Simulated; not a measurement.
A calculation with the unnamed code. Plane-wave DFT: natural occupations of the f shells on orthogonalised atomic orbitals at the end of the run, rising, by spin; atoms or cell relaxed as the task says.

```
cell
1.0
     4.5127    4.5127    0.0000
     4.5127   -4.5127    0.0000
     0.0000    0.0000  -10.1131
Eu Ge Pt
4 12 4
Direct
  0.5000 0.5000 0.0017
  0.5000 0.0000 0.5017
  0.0000 0.0000 0.0017
  0.0000 0.5000 0.5017
  0.0000 0.5000 0.0954
  0.0000 0.0000 0.5954
  0.5000 0.0000 0.0954
  0.5000 0.5000 0.5954
  0.2500 0.2500 0.2425
  0.2500 0.7500 0.7425
  0.7500 0.7500 0.2425
  0.7500 0.2500 0.7425
  0.2500 0.7500 0.2425
  0.2500 0.2500 0.7425
  0.7500 0.2500 0.2425
  0.7500 0.7500 0.7425
  0.0000 0.5000 0.8521
  0.0000 0.0000 0.3521
  0.5000 0.0000 0.8521
  0.5000 0.5000 0.3521
```

Starting moments (μB): Eu number 1 7.44, Eu number 2 7.44, Eu number 3 7.44, Eu number 4 7.44; others 0.

- cell charge: 0 e
- spin: collinear
- scf start: atoms
- lower state search: off
- functional: PBE
- wave cutoff: 420 eV
- k mesh: 3, 3, 2
- k shift: 0, 0, 0.5 mesh steps
- gaussian smearing: 0.05 eV
- task: single point

Problem. How are the f shells occupied at the end?

Solution. 

```csv
shell atom,shell element,shell spin,shell occupation 1 (e),shell occupation 2 (e),shell occupation 3 (e),shell occupation 4 (e),shell occupation 5 (e),shell occupation 6 (e),shell occupation 7 (e)
1,Eu,up,0.96,0.96,0.97,0.97,0.98,0.99,0.99
1,Eu,down,0,0,0,0,0.01,0.01,0.01
2,Eu,up,0.96,0.96,0.97,0.97,0.98,0.99,0.99
2,Eu,down,0,0,0,0,0.01,0.01,0.01
3,Eu,up,0.96,0.96,0.97,0.97,0.98,0.99,0.99
3,Eu,down,0,0,0,0,0.01,0.01,0.01
4,Eu,up,0.96,0.96,0.97,0.97,0.98,0.99,0.99
4,Eu,down,0,0,0,0,0.01,0.01,0.01
```

Caveats: 4f shell without a U, which puts 4f levels too near the Fermi level; occupations loosely converged; open f or d shells may hold a state above the lowest.

Wall-clock times: PBE single point (20 atoms), 26 s; PBE cell relaxation (5 atoms), 2 min. They ran on 8 threads of Arm Neoverse V1. Launch command: `dft run input.yaml --threads 8 --pin off --max-ram 14336MiB --backend cpu --events-out ev --progress --plain --runs-dir out`. Each time covers all that its run computed. The hosts were shared, so the times are rough. The program was a development build.
